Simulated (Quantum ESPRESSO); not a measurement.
# TiMo (Cmmm) in Quantum ESPRESSO: reference runs

Reference runs on TiMo: the cell as given and a disturbed copy.

Everything below comes from runs of Quantum ESPRESSO 7.5. Logs are shortened: lines on timing, memory, paths and dates and some standing lists are left out, and cuts for length are marked.

## (1) Starting point

It takes space group Cmmm (No. 65, orthorhombic). Conventional cell: a = 3.187 Å, b = 4.721 Å, c = 4.251 Å, α = 90.00°, β = 90.00°, γ = 90.00°. Around Mo (site symmetry mmm) lie 4 Ti at 2.66 Å and 4 Mo at 2.85 Å. Ti (site symmetry mmm) is surrounded by 4 Mo at 2.66 Å and 4 Ti at 2.85 Å.

The cell comes from a database or a generator and needn't be the stable form of this composition.

## (2) Single point, PBEsol

pw.in reads:

```
&CONTROL
  calculation = 'scf'
  prefix = 'pwscf'
  outdir = './tmp'
  pseudo_dir = './pseudo'
  tprnfor = .true.
  tstress = .true.
  disk_io = 'low'
/
&SYSTEM
  ibrav = 0
  celldm(1) = 8
  nat = 2
  ntyp = 2
  ecutwfc = 45
  ecutrho = 360
  nbnd = 20
  occupations = 'smearing'
  smearing = 'fd'
  degauss = 0.00367493
/
&ELECTRONS
  conv_thr = 4d-10
  electron_maxstep = 120
  mixing_beta = 0.5
/
ATOMIC_SPECIES
Mo    95.9500 mo_pbesol_v1.uspp.F.UPF
Ti    47.8670 ti_pbesol_v1.4.uspp.F.UPF
CELL_PARAMETERS alat
  0.3764268299840  -0.5575690893728   0.0000000000000
  0.3764268299840   0.5575690893728   0.0000000000000
  0.0000000000000   0.0000000000000   1.0040874341854
ATOMIC_POSITIONS crystal
Mo     0.0000000000    0.0000000000    0.0000000000
Ti     0.5000000000    0.5000000000    0.5000000000
K_POINTS automatic
10 10 6 0 0 0
```

pp_density.in reads:

```
&INPUTPP
  prefix = 'pwscf'
  outdir = './tmp'
  filplot = 'density.dat'
  plot_num = 0
/
&PLOT
  nfile = 1
  filepp(1) = 'density.dat'
  iflag = 3
  output_format = 6
  fileout = 'density.cube'
/
```

pp_potential.in reads:

```
&INPUTPP
  prefix = 'pwscf'
  outdir = './tmp'
  filplot = 'potential.dat'
  plot_num = 11
/
&PLOT
  nfile = 1
  filepp(1) = 'potential.dat'
  iflag = 3
  output_format = 6
  fileout = 'potential.cube'
/
```

Potentials or basis: GBRV 1.5 PBEsol.

Command:

```sh
$ OMP_NUM_THREADS=1 mpirun -n 2 pw.x -nk 2 -in pw.in > pw.out
$ OMP_NUM_THREADS=1 mpirun -n 1 pp.x -in pp_density.in > pp_density.out
$ OMP_NUM_THREADS=1 mpirun -n 1 pp.x -in pp_potential.in > pp_potential.out
```

pw.out:

```text
This program is part of the open-source Quantum ESPRESSO suite
     for quantum simulation of materials; please cite
[... 6 lines left out ...]
     using ibrav=0 with symmetry is DISCOURAGED, use correct ibrav instead

     K-points division:     npool     =       2
     Subspace diagonalization in iterative solution of the eigenvalue problem:
     a serial algorithm will be used

     G-vector sticks info
     --------------------
     sticks:   dense  smooth     PW     G-vecs:    dense   smooth      PW
     Sum         773     383    133                24917     8793    1721

     Using Slab Decomposition

     bravais-lattice index     =            0
     lattice parameter (alat)  =       8.0000  a.u.
     unit-cell volume          =     215.7997 (a.u.)^3
     number of atoms/cell      =            2
     number of atomic types    =            2
     number of electrons       =        26.00
     number of Kohn-Sham states=           20
     kinetic-energy cutoff     =      45.0000  Ry
     charge density cutoff     =     360.0000  Ry
     scf convergence threshold =      4.0E-10
     mixing beta               =       0.5000
     number of iterations used =            8  plain     mixing
     Exchange-correlation= SLA  PW   PSX  PSC
                           (   1   4  10   8   0   0   0)

     celldm(1)=   8.000000  celldm(2)=   0.000000  celldm(3)=   0.000000
     celldm(4)=   0.000000  celldm(5)=   0.000000  celldm(6)=   0.000000

     crystal axes: (cart. coord. in units of alat)
               a(1) = (   0.376427  -0.557569   0.000000 )
               a(2) = (   0.376427   0.557569   0.000000 )
               a(3) = (   0.000000   0.000000   1.004087 )

     reciprocal axes: (cart. coord. in units 2 pi/alat)
               b(1) = (  1.328279 -0.896750  0.000000 )
               b(2) = (  1.328279  0.896750 -0.000000 )
               b(3) = ( -0.000000  0.000000  0.995929 )

     PseudoPot. # 1 for Mo read from file:
     mo_pbesol_v1.uspp.F.UPF
     Pseudo is Ultrasoft + core correction, Zval = 14.0
     Generated by new atomic code, or converted to UPF format
     Using radial grid of  889 points,  6 beta functions with:
                l(1) =   0
                l(2) =   0
                l(3) =   1
                l(4) =   1
                l(5) =   2
                l(6) =   2
     Q(r) pseudized with  6 coefficients,  rinner =    1.000   1.000   1.000
                                                       1.000   1.000

     PseudoPot. # 2 for Ti read from file:
     ti_pbesol_v1.4.uspp.F.UPF
     Pseudo is Ultrasoft + core correction, Zval = 12.0
     Generated by new atomic code, or converted to UPF format
     Using radial grid of  851 points,  6 beta functions with:
                l(1) =   0
                l(2) =   0
                l(3) =   1
                l(4) =   1
                l(5) =   2
                l(6) =   2
     Q(r) pseudized with  6 coefficients,  rinner =    1.000   1.000   1.000
                                                       1.000   1.000

     atomic species   valence    mass     pseudopotential
     Mo               14.00    95.95000     Mo( 1.00)
     Ti               12.00    47.86700     Ti( 1.00)

      8 Sym. Ops., with inversion, found

   Cartesian axes

     site n.     atom                  positions (alat units)
         1        Mo     tau(   1) = (   0.0000000   0.0000000   0.0000000  )
         2        Ti     tau(   2) = (   0.3764268   0.0000000   0.5020437  )

     number of k points=   124  Fermi-Dirac smearing, width (Ry)=  0.0037

     Number of k-points >= 100: set verbosity='high' to print them.

     Dense  grid:    24917 G-vectors     FFT dimensions: (  36,  36,  50)

     Smooth grid:     8793 G-vectors     FFT dimensions: (  24,  24,  36)

     Check: negative core charge=   -0.000011

     Initial potential from superposition of free atoms

     starting charge      24.9990, renormalised to      26.0000

     negative rho (up, down):  7.014E-04 0.000E+00
     Starting wfcs are   23 randomized atomic wfcs

     Self-consistent Calculation

     iteration #  1     ecut=    45.00 Ry     beta= 0.50
     Davidson diagonalization with overlap
     ethr =  1.00E-02,  avg # of iterations =  2.7

     negative rho (up, down):  5.200E-04 0.000E+00

     total energy              =    -256.30665730 Ry
     estimated scf accuracy    <       3.75825139 Ry

     iteration #  2     ecut=    45.00 Ry     beta= 0.50
     Davidson diagonalization with overlap
     ethr =  1.00E-02,  avg # of iterations =  2.9

     negative rho (up, down):  4.830E-04 0.000E+00

     total energy              =    -257.71812136 Ry
     estimated scf accuracy    <      13.76405372 Ry

     iteration #  3     ecut=    45.00 Ry     beta= 0.50
     Davidson diagonalization with overlap
     ethr =  1.00E-02,  avg # of iterations =  2.3

     negative rho (up, down):  4.820E-04 0.000E+00

     total energy              =    -258.69320880 Ry
     estimated scf accuracy    <       1.42227903 Ry

     iteration #  4     ecut=    45.00 Ry     beta= 0.50
     Davidson diagonalization with overlap
     ethr =  5.47E-03,  avg # of iterations =  1.1

     negative rho (up, down):  4.727E-04 0.000E+00

     total energy              =    -258.72574816 Ry
     estimated scf accuracy    <       1.38363804 Ry

     iteration #  5     ecut=    45.00 Ry     beta= 0.50
     Davidson diagonalization with overlap
     ethr =  5.32E-03,  avg # of iterations =  1.0

     negative rho (up, down):  6.208E-04 0.000E+00

     total energy              =    -258.42336427 Ry
     estimated scf accuracy    <       1.55312624 Ry
[... 100 lines left out ...]
     iteration # 17     ecut=    45.00 Ry     beta= 0.50
     Davidson diagonalization with overlap
     ethr =  9.64E-09,  avg # of iterations =  2.2

     negative rho (up, down):  5.422E-04 0.000E+00

     total energy              =    -258.49748124 Ry
     estimated scf accuracy    <       0.00000018 Ry

     iteration # 18     ecut=    45.00 Ry     beta= 0.50
     Davidson diagonalization with overlap
     ethr =  6.93E-10,  avg # of iterations =  2.0

     negative rho (up, down):  5.421E-04 0.000E+00

     total energy              =    -258.49748127 Ry
     estimated scf accuracy    <       0.00000001 Ry

     iteration # 19     ecut=    45.00 Ry     beta= 0.50
     Davidson diagonalization with overlap
     ethr =  5.15E-11,  avg # of iterations =  2.0

     negative rho (up, down):  5.421E-04 0.000E+00

     total energy              =    -258.49748127 Ry
     estimated scf accuracy    <          1.1E-09 Ry

     iteration # 20     ecut=    45.00 Ry     beta= 0.50
     Davidson diagonalization with overlap
     ethr =  4.05E-12,  avg # of iterations =  2.0

     negative rho (up, down):  5.421E-04 0.000E+00

     End of self-consistent calculation

     Number of k-points >= 100: set verbosity='high' to print the bands.

     the Fermi energy is    17.1897 ev

!    total energy              =    -258.49748127 Ry
     estimated scf accuracy    <          8.6E-11 Ry
     smearing contrib. (-TS)   =      -0.00132865 Ry
     internal energy E=F+TS    =    -258.49615262 Ry

     The total energy is F=E-TS. E is the sum of the following terms:
     one-electron contribution =     -57.53962410 Ry
     hartree contribution      =      41.58117751 Ry
     xc contribution           =     -37.13407370 Ry
     ewald contribution        =    -205.40363233 Ry

     convergence has been achieved in  20 iterations

     negative rho (up, down):  5.421E-04 0.000E+00

     Forces acting on atoms (cartesian axes, Ry/au):

     atom    1 type  1   force =     0.00000000    0.00000000    0.00000000
     atom    2 type  2   force =     0.00000000    0.00000000    0.00000000

     Total force =     0.000000     Total SCF correction =     0.000000

     Computing stress (Cartesian axis) and pressure

     negative rho (up, down):  5.421E-04 0.000E+00
          total   stress  (Ry/bohr**3)                   (kbar)     P=      -69.82
  -0.00047495  -0.00000000   0.00000000          -69.87       -0.00        0.00
   0.00000000  -0.00054465   0.00000000            0.00      -80.12        0.00
   0.00000000   0.00000000  -0.00040436            0.00        0.00      -59.48

=------------------------------------------------------------------------------=
   JOB DONE.
=------------------------------------------------------------------------------=
```

Run time: 34 s. Hardware: 2 MPI ranks of Arm Neoverse V2, shared host; peak memory 0.22 GiB.

What came out:

- Free energy: -3517.0374 eV
- Pressure: -7.0 GPa
- Band gap on the k mesh: none (metal or under the smearing width)

## (3) Single point, PBEsol (atoms moved at random, drawn with an rms of 0.05 Å)

pw.in reads:

```
&CONTROL
  calculation = 'scf'
  prefix = 'pwscf'
  outdir = './tmp'
  pseudo_dir = './pseudo'
  tprnfor = .true.
  tstress = .true.
  disk_io = 'nowf'
/
&SYSTEM
  ibrav = 0
  nat = 2
  ntyp = 2
  ecutwfc = 45
  ecutrho = 360
  nbnd = 20
  occupations = 'smearing'
  smearing = 'fd'
  degauss = 0.00367493
/
&ELECTRONS
  conv_thr = 4d-10
  electron_maxstep = 120
  mixing_beta = 0.5
/
ATOMIC_SPECIES
Mo    95.9500 mo_pbesol_v1.uspp.F.UPF
Ti    47.8670 ti_pbesol_v1.4.uspp.F.UPF
CELL_PARAMETERS angstrom
   1.5935720000   -2.3604228448    0.0000000000
   1.5935720000    2.3604228448    0.0000000000
   0.0000000000    0.0000000000    4.2507215034
ATOMIC_POSITIONS crystal
Mo     0.0084200000    0.0048070000    0.0056310000
Ti     0.5007300000    0.4916300000    0.4988790000
K_POINTS automatic
10 10 6 0 0 0
```

Potentials or basis: GBRV 1.5 PBEsol.

Command:

```sh
$ OMP_NUM_THREADS=1 mpirun -n 2 pw.x -nk 2 -in pw.in > pw.out
```

pw.out:

```text
This program is part of the open-source Quantum ESPRESSO suite
     for quantum simulation of materials; please cite
         "P. Giannozzi et al., J. Phys.:Condens. Matter 21 395502 (2009);
         "P. Giannozzi et al., J. Phys.:Condens. Matter 29 465901 (2017);
         "P. Giannozzi et al., J. Chem. Phys. 152 154105 (2020);
     in publications or presentations arising from this work. More details at

     K-points division:     npool     =       2
     Subspace diagonalization in iterative solution of the eigenvalue problem:
     a serial algorithm will be used

     G-vector sticks info
     --------------------
     sticks:   dense  smooth     PW     G-vecs:    dense   smooth      PW
     Sum         773     383    133                24917     8793    1721

     Using Slab Decomposition

[... 88 lines left out ...]
     Davidson diagonalization with overlap
     ethr =  1.00E-02,  avg # of iterations =  2.7

     negative rho (up, down):  4.886E-04 0.000E+00
[... 175 lines left out ...]
     iteration # 21     ecut=    45.00 Ry     beta= 0.50
     Davidson diagonalization with overlap
     ethr =  2.23E-12,  avg # of iterations =  2.0

     negative rho (up, down):  6.889E-04 0.000E+00

     End of self-consistent calculation

     Number of k-points >= 100: set verbosity='high' to print the bands.

     the Fermi energy is    17.1931 ev

!    total energy              =    -258.49706860 Ry
     estimated scf accuracy    <          2.6E-11 Ry
     smearing contrib. (-TS)   =      -0.00132998 Ry
     internal energy E=F+TS    =    -258.49573862 Ry

     The total energy is F=E-TS. E is the sum of the following terms:
     one-electron contribution =     -57.59850845 Ry
     hartree contribution      =      41.61123925 Ry
     xc contribution           =     -37.13517310 Ry
     ewald contribution        =    -205.37329632 Ry

     convergence has been achieved in  21 iterations

     negative rho (up, down):  6.889E-04 0.000E+00

     Forces acting on atoms (cartesian axes, Ry/au):

     atom    1 type  1   force =    -0.00773824   -0.00153372   -0.00562747
     atom    2 type  2   force =     0.00773824    0.00153372    0.00562747

     Total force =     0.013704     Total SCF correction =     0.000009

     Computing stress (Cartesian axis) and pressure

     negative rho (up, down):  6.889E-04 0.000E+00
          total   stress  (Ry/bohr**3)                   (kbar)     P=      -69.04
  -0.00047139  -0.00000148   0.00000324          -69.34       -0.22        0.48
  -0.00000148  -0.00053896   0.00000106           -0.22      -79.28        0.16
   0.00000324   0.00000106  -0.00039766            0.48        0.16      -58.50

=------------------------------------------------------------------------------=
   JOB DONE.
=------------------------------------------------------------------------------=
```

Wall time 76 s (2 MPI ranks of Arm Neoverse V2, shared host); peak memory 0.28 GiB.

Results:

```
Free energy            : -3517.0318 eV
Pressure               : -6.9 GPa
Largest force          : 0.249 eV/Å
Band gap on the k mesh : none (metal or under the smearing width)
```

Forces on the atoms (eV/Å):
```
Mo  -0.199 -0.039 -0.145
Ti   0.199  0.039  0.145
```

Levels at points of the mesh, in eV from the Fermi level:
| k point | band 11 | band 12 | band 13 | band 14 | band 15 | band 16 |
| --- | --- | --- | --- | --- | --- | --- |
| (0.00, 0.00, 0.00) | -1.72 | -0.45 | -0.01 | 1.08 | 2.35 | 2.38 |
| (0.00, 0.00, -0.50) | -1.26 | -0.38 | 0.35 | 0.85 | 1.24 | 1.56 |
| (0.00, -0.50, 0.00) | -1.78 | -1.34 | -0.25 | 0.11 | 1.69 | 2.43 |
| (0.00, -0.50, -0.50) | -1.80 | -1.19 | 1.55 | 2.03 | 2.65 | 2.69 |
| (-0.50, -0.50, 0.00) | -3.23 | -1.84 | 0.99 | 3.24 | 3.68 | 3.71 |
| (-0.50, -0.50, -0.50) | -1.56 | -1.14 | 0.08 | 1.05 | 1.37 | 1.96 |
| (0.50, 0.00, 0.00) | -1.78 | -1.34 | -0.26 | 0.11 | 1.68 | 2.44 |
| (0.50, 0.00, 0.50) | -1.80 | -1.19 | 1.55 | 2.03 | 2.65 | 2.69 |
